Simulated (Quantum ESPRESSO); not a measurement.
Runs of Quantum ESPRESSO 7.5 on BiClO. Symmetry: P4/nmm, No. 129, tetragonal system. Conventional cell: a = 3.886 Å, b = 3.886 Å, c = 7.349 Å, α = 90.00°, β = 90.00°, γ = 90.00°. Bi (site symmetry 4mm) has 4 O at 2.31 Å as nearest neighbours. Around Cl (site symmetry 4mm) lie 5 Bi at 3.06 to 3.50 Å and 4 O at 3.24 Å and 4 Cl at 3.50 Å. O (site symmetry -4m2) is surrounded by 4 Bi at 2.31 Å. 

| task | level | potentials or basis | cell | form of the LDA correlation | pressure (GPa) | largest force (eV/Å) |
| --- | --- | --- | --- | --- | --- | --- |
| dielectric tensor | LDA | PseudoDojo 0.4.1 SR LDA standard | as given | PW92 | (a) | 0.11 |
| dielectric tensor | BLYP | PseudoDojo 0.4.1 SR PBE standard | as given | - | 9.2 | 0.68 |
| dielectric tensor | PBEsol | PseudoDojo 0.4.1 SR PBEsol standard | as given | - | 0.2 | (c) |
| phonons | PBEsol | PseudoDojo 0.4.1 SR PBEsol standard | relaxed | - | 0.0 | - |
| dielectric tensor | AM05 | PseudoDojo 0.4.1 SR PBE standard | as given | - | 1.1 | (b) |

Alike in all rows: no spin polarisation; k mesh 4 × 4 × 2, shifted; cutoff (eV) 1143; smearing fermi-dirac 0.05 eV.

**Question.** Fill in the values left out.

**Answer.** (a) -2.8; (b) 0.16; (c) 0.19.

Caveats: the potentials were made for another functional, which shifts forces and pressure (some runs); the cell is more than 3 GPa from zero pressure, which shifts response properties (some runs); the layers were relaxed without a dispersion term, so their spacing and the soft interlayer modes are unreliable (some runs).

Run times: 5 timed runs behind this took 13 to 57 min of wall time each (median 14 min), on one thread of Intel Xeon at 2.5 GHz (Skylake/Cascade Lake). Among them: PBEsol phonon run, 57 min. The hosts were shared with other jobs, which can slow a run.
